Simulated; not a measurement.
# Structures of Zn$_{2}$SeS: which is lowest?

Plane-wave DFT with scalar-relativistic PAW potentials, cutoff 420 eV, Γ-centred meshes chosen by cell and gap, Gaussian smearing with energies taken to zero width. Every cell was relaxed (cell and atoms) in a run of its own, within the symmetry of its start. Functional: PBE.

Relaxed structures (starts from databases or built by putting these elements on another compound's sites):
A. R3m, 4 atoms in the computed cell, a = 3.951 Å, c = 19.375 Å; sites (symmetry × multiplicity) Zn 3m × 3 + 3m × 3, Se 3m × 3, S 3m × 3; start: database
B. P-4m2, 4 atoms in the computed cell, a = 3.950 Å, c = 5.587 Å; sites (symmetry × multiplicity) Zn 2mm. × 2, Se -4m2 × 1, S -4m2 × 1; start: database
C. I-42d, 8 atoms in the computed cell, a = 5.588 Å, c = 11.164 Å; sites (symmetry × multiplicity) Zn .2. × 8, Se -4.. × 4, S -4.. × 4; start: built

Q: Rank them by energy. Could pressure change the order?

A:
```tsv
structure	group	E − E(lowest) (meV/atom)	V (Å³/atom)	gap on mesh (eV)
C	I-42d	0.0	21.79	1.54
B	P-4m2	4.3	21.79	1.48
A	R3m	6.7	21.82	1.35
```

C is lowest, 4 meV/atom under B. The two lowest differ in volume by under 3 %, too little for a first-order estimate of what pressure does to that pair (other pairs aren't weighed here); with rigid cells even 3 % in favour of the higher one would need about 1 GPa. Other structures may lie lower than all of these, and vibrations aren't counted.

Cost: 3 timed runs behind this (PBE cell relaxation; inputs of 4 to 8 atoms) needed 72 s to 4.2 min of wall time each, on 1 to 2 threads of various Arm Neoverse and Intel Xeon processors. Launch command of the longest: `dft run input.yaml --threads 1 --pin off --max-ram 2560MiB --backend cpu --events-out ev --progress --plain --runs-dir out`. The hosts were shared with other jobs. The program was a development build.
